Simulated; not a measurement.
# Ta2C: response to strain

Ta2C is deformed so: zz strain of +1 %. What stress and forces result, by LAPW, PAW and all-electron datasets made for the crystal?

Method: DFT LDA, scalar-relativistic.

## 1. The starting structure

It takes space group P-3m1 (No. 164, trigonal). The conventional cell has a = 3.106 Å, b = 3.106 Å, c = 4.946 Å, α = 90.00°, β = 90.00°, γ = 120.00°. Ta (site symmetry 3m) is surrounded by 3 C at 2.18 Å. C (site symmetry -3m) is surrounded by 6 Ta at 2.18 Å.

Structure file:

```
Ta C
1.0
     3.10590    0.00000    0.00000
    -1.55295    2.68979    0.00000
     0.00000    0.00000    4.94640
Ta C
2 1
Direct
  0.33333 0.66667 0.25201
  0.66667 0.33333 0.74799
  0.00000 0.00000 0.00000
```

Atoms are numbered in the order of the input: Ta1, Ta2, C3.

## 2. After the deformation

Space group P-3m1 before, P-3m1 after.

## 3. Full-potential LAPW

The input, input.yaml:

```yaml
crystal:
  lattice:
    - [3.1059007354, 0.0, 0.0]
    - [-1.5529503677, 2.6897889385, 0.0]
    - [0.0, 0.0, 4.995864]
  atoms:
    - { symbol: Ta, position: [0.3333333333, 0.6666666667, 0.25201] }
    - { symbol: Ta, position: [0.6666666667, 0.3333333333, 0.74799] }
    - { symbol: C, position: [0.0, 0.0, 0.0] }
kpoints:
  mp_grid: { grid: [15, 15, 8] }
  band_path:
    path:
      - [0.0, 0.0, 0.0]
      - [0.5, 0.0, 0.0]
      - [0.3333333333, 0.3333333333, 0.0]
      - [0.0, 0.0, 0.0]
      - [0.0, 0.0, 0.5]
      - [0.5, 0.0, 0.5]
      - [0.3333333333, 0.3333333333, 0.5]
      - [0.0, 0.0, 0.5]
      - [0.5, 0.0, 0.5]
    npoints: 5
scf:
  occupations: { method: fermi_dirac, width: 0.03 }
hamiltonian:
  xc: lda
  pseudopotentials: { kind: all_electron, lapw: { basis_error: 0.001 } }
output:
  forces: true
  stress: true
  eigenvalues: true
```

On the command line:

```console
$ dft run input.yaml --threads 1 --pin off --max-ram 4096MiB --backend cpu --events-out ev --progress --plain --runs-dir out
```

## 4. PAW on the default files

The input, input.yaml:

```yaml
crystal:
  lattice:
    - [3.1059007354, 0.0, 0.0]
    - [-1.5529503677, 2.6897889385, 0.0]
    - [0.0, 0.0, 4.995864]
  atoms:
    - { symbol: Ta, position: [0.3333333333, 0.6666666667, 0.25201] }
    - { symbol: Ta, position: [0.6666666667, 0.3333333333, 0.74799] }
    - { symbol: C, position: [0.0, 0.0, 0.0] }
kpoints:
  mp_grid: { grid: [15, 15, 8] }
scf:
  occupations: { method: fermi_dirac, width: 0.03 }
hamiltonian:
  xc: lda
  pseudopotentials: { kind: paw }
output:
  forces: true
  stress: true
  eigenvalues: true
  efg: { contact_densities: true }
```

## 5. All-electron PAW on datasets made for the crystal

input.yaml, as its differences from that of step 4:

```diff
@@ -15,3 +15,3 @@
   xc: lda
-  pseudopotentials: { kind: paw }
+  pseudopotentials: { kind: all_electron, datasets: crystal }
 output:
```

(Steps that only read results are left out.)

**Question.** What will these runs give? Wanted: pressure; largest shear or deviatoric stress.

As calculated:

| quantity | value |
| --- | --- |
| pressure | LAPW -11.02, PAW -10.97, crystal datasets -11.02 GPa |
| largest shear or deviatoric stress (LAPW) | 2.93 GPa |

**Reading.** The largest part of the stress beyond the pressure is 2.93 GPa in size, in the zz component; the atoms are carried along and not relaxed. No run of the undeformed cell stands beside it, so pressure and stress hold what the given cell had before the change, as far as its symmetry allows. PAW: stress within 0.08 GPa of LAPW, forces within 4 meV/Å. Crystal datasets: stress within 0.01 GPa of LAPW, forces within 1 meV/Å. Spin-orbit coupling is left out, though the cell holds Ta; in elements this heavy it can shift bands and gaps by tenths of an eV.

Run times: 3 timed runs behind this (inputs of 3 atoms) took 5.5 to 99 s of wall time each, on one thread of Intel Xeon Platinum 8488C (Sapphire Rapids). The hosts were shared with other jobs. The program was a development build.
